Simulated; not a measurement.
Runs of the program on CaIn. Symmetry: Pm-3m, No. 221, cubic system. The conventional cell has a = 3.843 Å, b = 3.843 Å, c = 3.843 Å, α = 90.00°, β = 90.00°, γ = 90.00°. Around In (site symmetry m-3m) lie 8 Ca at 3.33 Å. Around Ca (site symmetry m-3m) lie 8 In at 3.33 Å. The cell comes from a database or a generator and needn't be the stable form of this composition.

```csv
task,level,spin,fixed moment (μB),cutoff (eV),smearing,gap on the mesh (eV),pressure (GPa)
electron localisation function,r2SCAN,off,-,500,fermi-dirac 0.05 eV,none,-0.2
single point,LDA,off,-,420,gaussian 0.05 eV,none,(a)
single point,PBEsol+D3(BJ),"collinear, ferromagnetic start",3,420,gaussian 0.05 eV,-,3.4
single point,PBE,off,-,420,gaussian 0.1 eV,none,0.5
```

Alike in all rows: potentials or basis built-in PAW; cell as given; k mesh 7 × 7 × 7.

Estimate the missing entries.

(a) -3.3.

Caveats: the PAW data sets come from PBE, with cores solved anew for the run's functional, which leaves a small shift of forces and pressure (some runs); the total moment is fixed, so each spin has its own Fermi level (some runs); the thresholds are loose for stress (some runs).

A k mesh can miss the band edges, and the runs leave out spin-orbit coupling on In.

A gap of «none» marks a metal or a gap under the smearing width.

Time and hardware: 4 timed runs behind this (inputs of 2 atoms) took 0.69 to 2.3 s of wall time each, on 2 threads of Arm Neoverse V2. Of these: PBE single point, 0.69 s; LDA single point, 0.73 s; PBEsol+D3(BJ) single point, 1.6 s. This isn't a like-for-like benchmark. The hosts were shared with other jobs. The program was a development build.
